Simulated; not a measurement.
**CdAg: do energies and stresses tell the same story?**

Level of theory: DFT PBEsol, scalar-relativistic, plane waves, PAW.

Cutoff 420 eV; k points 12×12×12 on the computed 2-atom cell (Γ-centred); Gaussian smearing, width 0.10 eV; no spin polarisation.

Relaxed cell: Pm-3m, a = 3.310 Å, b = 3.310 Å, c = 3.310 Å, α = 90.00°, β = 90.00°, γ = 90.00°, 2 atoms in the primitive cell. Whether it is the stable form of this composition wasn't checked.

Energies at zero smearing and pressures from the stress tensor, at volumes with shape and atoms relaxed:
```
V (Å³/atom) E − E(first) (meV/atom) P (GPa)
     17.040                     0.00     7.10
     17.584                   -17.32     3.21
     18.128                   -22.61     0.01
     18.672                   -18.03    -2.61
     19.216                    -5.36    -4.76
```

Problem. Check P = −dE/dV between neighbouring volumes, and get the bulk modulus from the pressures alone.

Solution. With 1 eV/Å³ = 160.2 GPa:
```
middle V (Å³/atom)  −ΔE/ΔV (GPa) mean P (GPa)
            17.312         5.102         5.155
            17.856         1.560         1.608
            18.400        -1.351        -1.303
            18.944        -3.730        -3.686
```

The two differ by 0.05 GPa at most. The mean of two end pressures misses the average over a step by about ΔV² P″/12, up to 0.06 GPa here; with that taken off 0.01 GPa remains. Around V = 18.128 Å³/atom, the two neighbours give B = −V ΔP/ΔV = 18.128 × 5.82 / 1.088 = 97.0 GPa, against B0 = 96.6 GPa from the Birch–Murnaghan fit of the energies.

Wall time of the runs with 2 atoms in the input, where recorded: PBEsol single point (8 runs), 3.2 to 18 s each on one thread of Arm Neoverse V1; PBEsol cell relaxation, 16 s on one thread of Arm Neoverse V2. Launch command of the longest: `dft run input.yaml --threads 1 --pin off --max-ram 2560MiB --backend cpu --events-out ev --progress --plain --runs-dir out`. Each time covers all that its run computed. The hosts were shared, so the times are rough. The program was a development build.
